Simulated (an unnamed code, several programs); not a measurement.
Cs2KYF6 (started from an entry of an open crystallographic database), relaxed with r2SCAN in the unnamed code (plane waves, PAW): the symmetry is Fm-3m (No. 225, cubic); conventional cell a = 9.435 Å, 21.00 Å³ an atom. K is surrounded by 6 F at 2.55 Å; Cs is surrounded by 12 F at 3.34 Å; Y is surrounded by 6 F at 2.17 Å; F is surrounded by 1 Y at 2.17 Å and 1 K at 2.55 Å and 4 Cs at 3.34 Å. The cell was then scaled with its shape and fractional coordinates held, which makes it stiffer than a relaxed compression. Spin-unpolarised throughout; all numbers are computed.

```
V (Å³/atom)  E (meV/atom)
     19.738         13.19
     20.997          0.00
     21.627          2.67
     22.257         10.24
```

Question: Pass a cubic E = c₀ + c₁u + c₂u² + c₃u³, with u = V − 21.155 Å³, through these points.

Answer: c₀ = 0.16, c₁ = +2.126, c₂ = 7.082, c₃ = -0.6418 (meV and Å³).

Question: Where is the minimum, and what bulk modulus follows?

Answer: dE/du = 0 at u = -0.147, so V₀ = 21.01 Å³. B = V₀ d²E/dV² = 21.01 × (2c₂ + 6c₃u) = 21.01 × 14.730 = 309 meV/Å³, and 1 meV/Å³ is 0.16022 GPa: 50 GPa. A third-order Birch-Murnaghan fit to all five points gives 21.01 Å³ and 49 GPa.

Question: Predict the energy and the pressure at the withheld volume, 20.368 Å³.

Answer: With u = -0.787: E ≈ 3.19 meV and P = −dE/dV ≈ +1.64 GPa. The run gives 3.15 meV and, from its stress, +1.63 GPa.

Run times: 5 of the runs behind this (r2SCAN single point; inputs of 10 atoms) needed 6.2 to 8 s of wall time each (median 7.1 s), on 2 threads of Arm Neoverse V1. Launch command: `dft run input.yaml --threads 2 --pin off --max-ram 3686MiB --backend cpu --events-out ev --progress --plain --runs-dir out`. The hosts were shared, and the unnamed code was a development build.
